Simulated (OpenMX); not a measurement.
# Pb (P-1) in OpenMX: convergence with functions added to the quick basis (s p d f)

Aim: find how far functions added to the quick basis (s p d f) must go before the results for Pb settle, at PBE. This setting moves, with any that are tied to it; all else stays.

All numbers are computed with OpenMX 3.8.5; they aren't measurements. Logs are shortened: lines on timing, memory, paths and dates and some standing lists are left out, and cuts for length are marked.

**1. The cell of the first run**

The typed cell holds 1 atom: a = 3.495 Å, b = 3.545 Å, c = 3.494 Å, α = 59.39°, β = 60.05°, γ = 59.36°.

The cell isn't the ideal one: cell strained at random at fixed volume.

**2. With functions added to the quick basis (s p d f) -1 -1 0 0**

Pb.dat reads:

```
System.CurrrentDirectory             ./
System.Name                          Pb
DATA.PATH                            ./DFT_DATA13
level.of.stdout                      1
level.of.fileout                     1
Species.Number                       1
<Definition.of.Atomic.Species
  Pb  Pb8.0-s2p1d2           Pb_PBE13
Definition.of.Atomic.Species>

Atoms.Number                         1
Atoms.SpeciesAndCoordinates.Unit     Ang
<Atoms.SpeciesAndCoordinates
    1  Pb    0.2643948530   -0.0576085391   -0.0417710951   7.000  7.000
Atoms.SpeciesAndCoordinates>

Atoms.UnitVectors.Unit               Ang
<Atoms.UnitVectors
     0.0197170000    2.4489940000    2.4928810000
     2.5060190000    0.0054720000    2.5071260000
     2.4917700000    2.4489900000    0.0197200000
Atoms.UnitVectors>

scf.XcType                           GGA-PBE
scf.SpinPolarization                 off
scf.ElectronicTemperature            580.226
scf.energycutoff                     500.0
scf.maxIter                          100
scf.EigenvalueSolver                 band
scf.Kgrid                            7 7 7
scf.Mixing.Type                      rmm-diisk
scf.Init.Mixing.Weight               0.05
scf.Min.Mixing.Weight                0.001
scf.Max.Mixing.Weight                0.3
scf.Mixing.History                   25
scf.Mixing.StartPulay                8
scf.criterion                        1.0e-8
scf.stress.tensor                    on
MD.Type                              nomd
```

Potentials or basis: OpenMX 2013 PBE set, Pb8.0-s2p1d2, grid cutoff 500 Ry.

The run is started by

```bash
$ openmx Pb.dat -nt 1 > Pb.std
```

Pb.out:

```text
Required cutoff energy (Ryd) for 3D-grids = 500.0000
      Used cutoff energy (Ryd) for 3D-grids = 546.3842, 538.2465, 546.3853
  Num. of grids of a-, b-, and c-axes = 40, 40, 40

  Num.Grid1.    40
  Num.Grid2.    40
  Num.Grid3.    40

  Cell_Volume =    204.626883596801 (Bohr^3)
  GridVol     =      0.003197295056 (Bohr^3)
  Cell vectors (bohr) of the grid cell (gtv)
    gtv_a =  0.000931493183,  0.115698190192,  0.117771550303
    gtv_b =  0.118392230804,  0.000258514515,  0.118444528971
    gtv_c =  0.117719063164,  0.115698001219,  0.000931634912
    |gtv_a| =  0.165097174276
    |gtv_b| =  0.167469082483
    |gtv_c| =  0.165059605179

***********************************************************

***********************************************************
                  SCF history at MD= 1
***********************************************************

   SCF=   1  NormRD=  1.000000000000  Uele= -8.708917183300
   SCF=   2  NormRD=  0.358327716237  Uele= -8.729997880142
   SCF=   3  NormRD=  0.331295867510  Uele= -8.750890007942
   SCF=   4  NormRD=  0.201389284120  Uele= -8.851895292317
   SCF=   5  NormRD=  0.123397121960  Uele= -8.912864456851
   SCF=   6  NormRD=  0.076252884291  Uele= -8.949796782565
   SCF=   7  NormRD=  0.047583390375  Uele= -8.972228194061
   SCF=   8  NormRD=  0.030036001510  Uele= -8.985883305902
   SCF=   9  NormRD=  0.002701303431  Uele= -9.007450729253
   SCF=  10  NormRD=  0.000073183474  Uele= -9.007507628519
   SCF=  11  NormRD=  0.000004770307  Uele= -9.007508065908
   SCF=  12  NormRD=  0.000000416190  Uele= -9.007511252102
   SCF=  13  NormRD=  0.000000002165  Uele= -9.007511559732
   SCF=  14  NormRD=  0.000000000360  Uele= -9.007511558911

***********************************************************
        Total energy (Hartree) at MD = 1
***********************************************************

  Uele.         -9.007511558911

  Ukin.         35.364222522347
  UH0.        -746.911744954326
  UH1.           0.002026238887
  Una.         -22.004971354902
  Unl.         -11.118841905091
  Uxc0.         -7.008700352759
  Uxc1.         -7.008700352759
  Ucore.       693.842778754999
  Uhub.          0.000000000000
  Ucs.           0.000000000000
  Uzs.           0.000000000000
  Uzo.           0.000000000000
  Uef.           0.000000000000
  UvdW           0.000000000000
  Utot.        -64.843931403602

  Note:
[... 19 lines left out ...]
  (see also PRB 72, 045121(2005) for the energy contributions)

  Chemical potential (Hartree)      -0.148720776946

***********************************************************
           Eigenvalues (Hartree) of SCF KS-eq.
***********************************************************

   Chemical Potential (Hatree) =  -0.14872077694569
   Number of States            =  14.00000000000007
   Eigenvalues
              Up-spin           Down-spin

   kloop=0
   k1=  -0.42857 k2=  -0.42857 k3=  -0.42857

    1   -0.77125161908091  -0.77125161908091
    2   -0.76930596542112  -0.76930596542112
    3   -0.76900202681900  -0.76900202681900
    4   -0.76008583753015  -0.76008583753015
    5   -0.75957188385856  -0.75957188385856
    6   -0.46456722655411  -0.46456722655411
    7   -0.28325199066945  -0.28325199066945
    8    0.07165633992588   0.07165633992588
    9    0.07979875522198   0.07979875522198
   10    0.29080209707418   0.29080209707418
   11    0.30052140962236   0.30052140962236
   12    0.31750830285907   0.31750830285907
   13    1.73050544333421   1.73050544333421
   14    1.74012447672864   1.74012447672864
   [... 1 higher levels ...]

   kloop=1
   k1=  -0.42857 k2=  -0.42857 k3=  -0.28571

    1   -0.77110586929513  -0.77110586929513
    2   -0.76853714355525  -0.76853714355525
    3   -0.76684667406980  -0.76684667406980
    4   -0.76238828692919  -0.76238828692919
    5   -0.75954134059353  -0.75954134059353
    6   -0.47342458504260  -0.47342458504260
    7   -0.23671015044667  -0.23671015044667
    8   -0.00583515059903  -0.00583515059903
    9    0.02562322406404   0.02562322406404
   10    0.18106377109393   0.18106377109393
   11    0.38277069808614   0.38277069808614
   12    0.46580503279983   0.46580503279983
   13    0.59273047122108   0.59273047122108
   14    1.75819873412499   1.75819873412499
   [... 1 higher levels ...]

   [... 169 further k-points ...]

   kloop=171
   k1=   0.00000 k2=  -0.00000 k3=   0.00000

    1   -0.77005977898246  -0.77005977898246
    2   -0.76932432545605  -0.76932432545605
    3   -0.76897564402267  -0.76897564402267
    4   -0.76449695974415  -0.76449695974415
    5   -0.76362746172387  -0.76362746172387
    6   -0.58125084607455  -0.58125084607455
    7    0.12922911800255   0.12922911800255
    8    0.13488407848007   0.13488407848007
    9    0.14000024190844   0.14000024190844
   10    0.35741950965532   0.35741950965532
   11    0.37601395407819   0.37601395407819
   12    0.37970347960297   0.37970347960297
   13    1.55039951466763   1.55039951466763
   14    1.63527694662808   1.63527694662808
   [... 1 higher levels ...]

***********************************************************
                   Mulliken populations
***********************************************************

  Total spin moment (muB)   0.000000000

                    Up spin      Down spin     Sum           Diff
      1   Pb      7.000000000  7.000000000  14.000000000   0.000000000

 Sum of MulP: up   =     7.00000 down          =     7.00000
              total=    14.00000 ideal(neutral)=    14.00000

  Decomposed Mulliken populations

    1   Pb          Up spin      Down spin     Sum           Diff
            multiple
  s           0    0.926078139  0.926078139   1.852156278   0.000000000
   sum over m      0.926078139  0.926078139   1.852156278   0.000000000
  s           1    0.006005152  0.006005152   0.012010304   0.000000000
   sum over m      0.006005152  0.006005152   0.012010304   0.000000000
   sum over m+mul  0.932083291  0.932083291   1.864166582   0.000000000
  px          0    0.332485799  0.332485799   0.664971598   0.000000000
  py          0    0.336852332  0.336852332   0.673704664   0.000000000
  pz          0    0.332404442  0.332404442   0.664808885   0.000000000
   sum over m      1.001742573  1.001742573   2.003485146   0.000000000
   sum over m+mul  1.001742573  1.001742573   2.003485146   0.000000000
  d3z^2-r^2   0    0.999363984  0.999363984   1.998727969   0.000000000
  dx^2-y^2    0    0.999407100  0.999407100   1.998814201   0.000000000
  dxy         0    0.998966805  0.998966805   1.997933611   0.000000000
  dxz         0    0.999053084  0.999053084   1.998106167   0.000000000
  dyz         0    0.998968686  0.998968686   1.997937371   0.000000000
   sum over m      4.995759659  4.995759659   9.991519319   0.000000000
  d3z^2-r^2   1    0.009084119  0.009084119   0.018168238   0.000000000
  dx^2-y^2    1    0.009297627  0.009297627   0.018595253   0.000000000
  dxy         1    0.017988027  0.017988027   0.035976054   0.000000000
  dxz         1    0.016110510  0.016110510   0.032221021   0.000000000
  dyz         1    0.017934194  0.017934194   0.035868388   0.000000000
   sum over m      0.070414477  0.070414477   0.140828953   0.000000000
   sum over m+mul  5.066174136  5.066174136  10.132348272   0.000000000

***********************************************************
       xyz-coordinates (Ang) and forces (Hartree/Bohr)
***********************************************************

<coordinates.forces
  1
    1    Pb     0.26439  -0.05761  -0.04177  -0.000000000000 -0.000000000000 -0.000000000000
coordinates.forces>

***********************************************************
       Fractional coordinates of the final structure
***********************************************************

     1     Pb     0.92625400000001   0.05627200000554   0.05009700000406
```

Run time: 30 s. Hardware: 1 thread of Arm Neoverse V2, shared host; peak memory 0.74 GiB.

Results:

| Property | Result |
| --- | --- |
| Free energy | -1764.4961 eV |
| Pressure | 4.3 GPa |
| Band gap on the k mesh | none (metal or under the smearing width) |

**3. With functions added to the quick basis (s p d f) 0 0 0 0**

Pb.dat, as its differences from that of step 2:

```diff
@@ -7,3 +7,3 @@
 <Definition.of.Atomic.Species
-  Pb  Pb8.0-s2p1d2           Pb_PBE13
+  Pb  Pb8.0-s3p2d2           Pb_PBE13
 Definition.of.Atomic.Species>
```

Potentials or basis: OpenMX 2013 PBE set, Pb8.0-s3p2d2, grid cutoff 500 Ry.

The run is started by

```bash
$ openmx Pb.dat -nt 1 > Pb.std
```

Wall time 41 s (1 thread of Arm Neoverse V2, shared host); peak memory 0.91 GiB.

Results:

| Property | Result |
| --- | --- |
| Free energy | -1764.5752 eV |
| Pressure | 3.9 GPa |
| Band gap on the k mesh | none (metal or under the smearing width) |

**4. With functions added to the quick basis (s p d f) 1 0 0 0**

Pb.dat, as its differences from that of step 3:

```diff
@@ -7,3 +7,3 @@
 <Definition.of.Atomic.Species
-  Pb  Pb8.0-s3p2d2           Pb_PBE13
+  Pb  Pb8.0-s4p2d2           Pb_PBE13
 Definition.of.Atomic.Species>
```

Potentials or basis: OpenMX 2013 PBE set, Pb8.0-s4p2d2, grid cutoff 500 Ry.

The run is started by

```bash
$ openmx Pb.dat -nt 1 > Pb.std
```

Wall time 40 s (1 thread of Arm Neoverse V2, shared host); peak memory 0.93 GiB.

What came out:

```
Free energy            : -1764.5771 eV
Pressure               : 3.9 GPa
Band gap on the k mesh : none (metal or under the smearing width)
```

**5. With functions added to the quick basis (s p d f) 1 0 1 0**

Pb.dat, as its differences from that of step 4:

```diff
@@ -7,3 +7,3 @@
 <Definition.of.Atomic.Species
-  Pb  Pb8.0-s4p2d2           Pb_PBE13
+  Pb  Pb8.0-s4p2d3           Pb_PBE13
 Definition.of.Atomic.Species>
```

Potentials or basis: OpenMX 2013 PBE set, Pb8.0-s4p2d3, grid cutoff 500 Ry.

The run is started by

```bash
$ openmx Pb.dat -nt 1 > Pb.std
```

It took 59 s on 1 thread of Arm Neoverse V2, shared host; peak memory 1.1 GiB.

What came out:

* Free energy: -1764.5900 eV
* Pressure: 3.8 GPa
* Band gap on the k mesh: none (metal or under the smearing width)

**6. With functions added to the quick basis (s p d f) 1 1 1 0**

Pb.dat, as its differences from that of step 5:

```diff
@@ -7,3 +7,3 @@
 <Definition.of.Atomic.Species
-  Pb  Pb8.0-s4p2d3           Pb_PBE13
+  Pb  Pb8.0-s4p3d3           Pb_PBE13
 Definition.of.Atomic.Species>
```

Potentials or basis: OpenMX 2013 PBE set, Pb8.0-s4p3d3, grid cutoff 500 Ry.

The run is started by

```bash
$ openmx Pb.dat -nt 1 > Pb.std
```

Run time: 68 s. Hardware: 1 thread of Arm Neoverse V2, shared host; peak memory 1.1 GiB.

What came out:

```
Free energy            : -1764.5964 eV
Pressure               : 3.7 GPa
Band gap on the k mesh : none (metal or under the smearing width)
```

**7. With functions added to the quick basis (s p d f) 1 1 1 1**

Pb.dat, as its differences from that of step 6:

```diff
@@ -7,3 +7,3 @@
 <Definition.of.Atomic.Species
-  Pb  Pb8.0-s4p3d3           Pb_PBE13
+  Pb  Pb8.0-s4p3d3f1         Pb_PBE13
 Definition.of.Atomic.Species>
```

Potentials or basis: OpenMX 2013 PBE set, Pb8.0-s4p3d3f1, grid cutoff 500 Ry.

The run is started by

```bash
$ openmx Pb.dat -nt 1 > Pb.std
```

Run time: 1.8 min. Hardware: 1 thread of Arm Neoverse V2, shared host; peak memory 1.4 GiB.

What came out:

* Free energy: -1764.6159 eV
* Pressure: 3.3 GPa
* Band gap on the k mesh: none (metal or under the smearing width)

**8. With functions added to the quick basis (s p d f) 2 1 2 1**

Pb.dat, as its differences from that of step 7:

```diff
@@ -7,3 +7,3 @@
 <Definition.of.Atomic.Species
-  Pb  Pb8.0-s4p3d3f1         Pb_PBE13
+  Pb  Pb8.0-s5p3d4f1         Pb_PBE13
 Definition.of.Atomic.Species>
```

Potentials or basis: OpenMX 2013 PBE set, Pb8.0-s5p3d4f1, grid cutoff 500 Ry.

The run is started by

```bash
$ openmx Pb.dat -nt 1 > Pb.std
```

It took 2.4 min on 1 thread of Arm Neoverse V2, shared host; peak memory 1.5 GiB.

What came out:

* Free energy: -1764.6319 eV
* Pressure: 3.1 GPa
* Band gap on the k mesh: none (metal or under the smearing width)

**9. With functions added to the quick basis (s p d f) 2 2 2 2**

Pb.dat, as its differences from that of step 8:

```diff
@@ -7,3 +7,3 @@
 <Definition.of.Atomic.Species
-  Pb  Pb8.0-s5p3d4f1         Pb_PBE13
+  Pb  Pb8.0-s5p4d4f2         Pb_PBE13
 Definition.of.Atomic.Species>
```

Potentials or basis: OpenMX 2013 PBE set, Pb8.0-s5p4d4f2, grid cutoff 500 Ry.

The run is started by

```bash
$ openmx Pb.dat -nt 1 > Pb.std
```

Wall time 3.7 min (1 thread of Arm Neoverse V2, shared host); peak memory 1.8 GiB.

Results (log left out):

| Property | Result |
| --- | --- |
| Free energy | -1764.6355 eV |
| Pressure | 3.0 GPa |
| Band gap on the k mesh | none (metal or under the smearing width) |

**10. The series at a glance**

| functions added to the quick basis (s p d f) | energy less the tightest run, at zero smearing (meV/atom) | pressure (GPa) | SCF cycles | CPU time (s) | peak memory (GiB) |
| --- | --- | --- | --- | --- | --- |
| -1 -1 0 0 | 139.34 | 4.29 | 14 | 30 | 0.74 |
| 0 0 0 0 | 60.27 | 3.87 | 14 | 40 | 0.91 |
| 1 0 0 0 | 58.41 | 3.93 | 13 | 40 | 0.93 |
| 1 0 1 0 | 45.45 | 3.77 | 14 | 59 | 1.1 |
| 1 1 1 0 | 39.09 | 3.70 | 14 | 68 | 1.1 |
| 1 1 1 1 | 19.61 | 3.32 | 14 | 110 | 1.4 |
| 2 1 2 1 | 3.58 | 3.08 | 14 | 140 | 1.5 |
| 2 2 2 2 | 0.00 | 3.00 | 14 | 220 | 1.8 |

Against the tightest run, the pressure stays within 0.1 GPa from 2 1 2 1 on. Not settled before the last step: the energy (to 1 meV/atom). The tightest run that finished is the yardstick and may itself not be fully converged.

Caveats: the basis of atomic orbitals isn't converged, which shifts pressures, moduli and gaps.
